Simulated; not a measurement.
## CuP$_{2}$: energy from the work of forces and stress

```
Cu P
1.0
     5.80200    0.00000    0.00000
     0.00000    4.80700    0.00000
    -2.90152    0.00000    6.94311
Cu P
4 8
Direct
  0.14350 0.46050 0.41580
  0.85650 0.96050 0.08420
  0.85650 0.53950 0.58420
  0.14350 0.03950 0.91580
  0.40660 0.11470 0.58050
  0.59340 0.61470 0.91950
  0.59340 0.88530 0.41950
  0.40660 0.38530 0.08050
  0.24930 0.77880 0.69890
  0.75070 0.27880 0.80110
  0.75070 0.22120 0.30110
  0.24930 0.72120 0.19890
```

Computed with an electronic-structure code, DFT PBE, scalar-relativistic, plane waves, PAW.

Cutoff 420 eV; k points 6×6×6 on the computed 12-atom cell (Γ-centred); Gaussian smearing, width 0.02 eV; no spin polarisation.

At the start the stress (GPa, compression positive, xx yy zz yz xz xy) is 1.55 1.29 1.07 0.00 -0.02 0.00 and the forces (eV/Å) are Cu1 (0.02, -0.02, 0.05); Cu2 (-0.02, -0.02, -0.05); Cu3 (-0.02, 0.02, -0.05); Cu4 (0.02, 0.02, 0.05); P5 (-0.11, 0.19, -0.17); P6 (0.11, 0.19, 0.17); P7 (0.11, -0.19, 0.17); P8 (-0.11, -0.19, -0.17); P9 (-0.32, -0.13, -0.05); P10 (0.32, -0.13, 0.05); P11 (0.32, 0.13, 0.05); P12 (-0.32, 0.13, -0.05). Each variant moves atoms by u and then strains the cell by ε, so an atom ends at (r + u)(1 + ε); shears are tensor components, each standing twice in ε. The starting volume is 193.64 Å³.

Variant 1: strain (xx yy zz yz xz xy, %) 3.42 3.11 3.77 -0.02 0.36 1.00, moves (Å) Cu1 (0.047, -0.048, -0.039); Cu2 (0.036, 0.172, -0.069); Cu3 (0.035, -0.112, 0.105); Cu4 (0.229, -0.125, 0.129); P5 (0.012, -0.209, -0.169); P6 (0.127, -0.038, 0.069); P7 (0.051, 0.061, 0.069); P8 (-0.076, 0.262, 0.073); P9 (0.193, -0.018, -0.080); P10 (0.077, 0.108, -0.081); P11 (-0.543, -0.103, -0.033); P12 (-0.189, 0.050, 0.024). There the stress is -0.88 2.56 -3.54 -4.11 -4.13 0.72 GPa and the forces (eV/Å) are Cu1 (-0.09, -0.25, 0.42); Cu2 (-0.21, -0.04, -0.23); Cu3 (0.61, 0.72, -1.15); Cu4 (-0.28, 0.43, -0.19); P5 (-0.84, 3.31, 1.48); P6 (-0.48, 0.85, -0.44); P7 (-1.22, -5.52, 0.64); P8 (-0.83, -1.22, -1.98); P9 (-1.47, -1.40, 1.72); P10 (-0.99, -1.60, 0.84); P11 (5.23, 4.22, -1.61); P12 (0.58, 0.50, 0.51).

Variant 2: no strain, moves (Å) P8 (0.000, 0.090, 0.000). There the stress is 1.95 1.74 1.10 0.10 -0.64 -0.07 GPa and the forces (eV/Å) are Cu1 (0.01, -0.04, 0.06); Cu2 (-0.01, 0.02, -0.06); Cu3 (-0.01, 0.01, -0.05); Cu4 (0.11, 0.21, 0.14); P5 (-0.11, 0.19, -0.17); P6 (0.44, 0.53, -0.07); P7 (0.11, -0.06, 0.20); P8 (-0.10, -1.55, -0.15); P9 (-0.31, -0.07, -0.05); P10 (0.30, -0.15, 0.08); P11 (0.19, 0.25, -0.11); P12 (-0.63, 0.66, 0.18).

Q: Estimate each change of free energy from forces and stresses by the trapezoid rule along the path (r + tu)(1 + tε), t from 0 to 1, and compare with the computed change.

A: The derivative of the energy along the path is −F·u(1 + tε) for the atoms and −V σ(1 + tε)⁻¹ : ε for the cell, with F, σ and V taken at t (σ positive in compression; 1 eV/Å³ = 160.2 GPa). Averaging t = 0 and t = 1 gives, in meV per atom:
| variant | work on atoms | work on cell | sum | computed |
| --- | --- | --- | --- | --- |
| 1 | 275.8 | -1.5 | 274.4 | 302.2 |
| 2 | 6.5 | 0.0 | 6.5 | 6.5 |

The rule is exact for a quadratic energy surface and overshoots a term ct³ by c/2, so the difference between the last two columns measures the net anharmonic part along the path (terms of opposite sign can cancel, and the finite basis adds a little): 1 to 9 % here.

Cost: 3 runs of about 8.4 core-minutes in all, on Intel Xeon Platinum 8488C (Sapphire Rapids) (shared hosts).